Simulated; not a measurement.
Wanted: the native input for a run.

| Quantity | Value |
| --- | --- |
| Task | single point |
| Functional | PBEsol |
| Potentials or basis | built-in PAW |
| Cutoff | 420 eV (not typed: the program's choice for these potentials) |
| k mesh | 7 × 7 × 7 |
| Occupations | fermi-dirac, width 0.05 eV |
| Spin | collinear spin, ferromagnetic start |
| Starting moments | [0.0, 4.5, 0.0, 0.0, 0.0] μB |

The system is SrFeO3.

```
Sr Fe O
1.0
     3.82881    0.00000    0.00000
     0.00000    3.82881    0.00000
     0.00000    0.00000    3.82881
Sr Fe O
1 1 3
Direct
  0.00000 0.00000 0.00000
  0.50000 0.50000 0.50000
  0.50000 0.50000 0.00000
  0.50000 0.00000 0.50000
  0.00000 0.50000 0.50000
```

The cell is a database's computed one.

One way to write it, as run:

input.yaml

```yaml
crystal:
  lattice:
    - [3.8288137933, 0.0, 0.0]
    - [0.0, 3.8288137933, 0.0]
    - [0.0, 0.0, 3.8288137933]
  atoms:
    - { symbol: Sr, position: [0.0, 0.0, 0.0] }
    - { symbol: Fe, position: [0.5, 0.5, 0.5], spin: 4.5 }
    - { symbol: O, position: [0.5, 0.5, 0.0] }
    - { symbol: O, position: [0.5, 0.0, 0.5] }
    - { symbol: O, position: [0.0, 0.5, 0.5] }
hamiltonian:
  xc: pbesol
  pseudopotentials: { kind: paw }
magnetization:
  spin_polarized: true
kpoints:
  mp_grid: { grid: [7, 7, 7] }
scf:
  occupations: { method: fermi_dirac, width: 0.05 }
output:
  forces: true
  stress: true
  eigenvalues: true
```

Potentials or basis: built-in PAW.

Run with:

```bash
$ dft run input.yaml --threads 2 --pin off --max-ram 5632MiB --backend cpu --events-out ev --progress --plain --runs-dir out
```

It gave:

| Item | Value |
| --- | --- |
| Pressure | -6.2 GPa |
| Band gap on the k mesh | none (metal or under the smearing width) |
| Net moment | 3.33 μB per cell |
| Absolute moment | 3.41 μB per cell |
| Site moments | Sr +0.01; Fe +2.56; O +0.15 μB |

Caveat: the pressure holds a Pulay correction of +0.7 GPa for the finite cutoff; a cell with one magnetic atom can't hold antiferromagnetic order, which such compounds often take; semilocal functionals often make such compounds metallic where correlation or magnetic order opens a gap, which also shifts bond lengths; the PAW data sets come from PBE, with cores solved anew for the run's functional, which leaves a small shift of forces and pressure.

It took 9.8 s on 2 threads of AMD EPYC 7571, on a shared host, peak memory 0.42 GiB.
